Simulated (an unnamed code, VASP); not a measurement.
# One calculation of BaO2, two programs

```
Ba O
1.0
    -1.90080    1.90080    3.38930
     1.90080   -1.90080    3.38930
     1.90080    1.90080   -3.38930
Ba O
1 2
Direct
  0.00000 0.00000 0.00000
  0.60930 0.60930 0.00000
  0.39070 0.39070 0.00000
```

Alike in both runs: task relaxation of cell and atoms; functional RPBE; k mesh 10 × 10 × 10; occupations fermi-dirac, width 0.05 eV; no spin polarisation.

```csv
,VASP,unnamed code
version,VASP 6.6.1,unnamed code
potentials or method,"VASP PAW PBE potentials, release 64 (Ba_sv, O)",unnamed-code PAW
plane-wave cutoff (eV),600,420
valence electrons in the cell,22,22
```

The unnamed code gave:

```
gap on the k mesh at the Fermi level, each at its own relaxed structure (eV) : 2.53
relaxed volume (Å³/atom)                                                     : 17.86
relaxed cell length with the largest relative difference (Å)                 : 4.498
energy change over the relaxation (meV/atom)                                 : -28
```

Question: Which values does VASP return?

Answer: gap on the k mesh at the Fermi level, each at its own relaxed structure (eV): 2.46; relaxed volume (Å³/atom): 18.28; relaxed cell length with the largest relative difference (Å): 4.531; energy change over the relaxation (meV/atom): -44.

One of these differences is far larger than is usual between the two programs; its cause wasn't traced.

Caveats: spin-orbit coupling is left out, which moves the levels of the heavy elements; the PAW data sets were made with another functional, which shifts forces and pressure a little (VASP); the volume moved by +12 % from the deposited cell, more than functionals usually miss (VASP); the plane-wave basis is chosen anew once the cell has moved, so the energies of steps on either side of that aren't comparable (unnamed code); the pressure holds a Pulay correction of +0.4 GPa for the finite cutoff (unnamed code); the PAW data sets come from PBE, with cores solved anew for the run's functional, which leaves a small shift of forces and pressure (unnamed code). As with any semilocal functional, this RPBE gap is likely too small. Zero-point motion and thermal expansion aren't in these numbers.

How long it took:

|  | VASP | unnamed code |
| --- | --- | --- |
| wall time | not given | 34 s |
| run on | 1 core | 1 thread |
| processor | Intel Xeon 6975P-C (Granite Rapids) | Intel Xeon at 2.3 GHz |
| launch command | `mpirun -np 1 vasp_std > vasp.out` | `dft run input.yaml --threads 1 --pin off --max-ram 3584MiB --backend cpu --events-out ev --progress --plain --runs-dir out` |

Each run was timed once on a host shared with other jobs, which can slow it. The unnamed code's time covers its whole relaxation, of 9 steps. The unnamed code was a development build. These times show the scale of the cost.
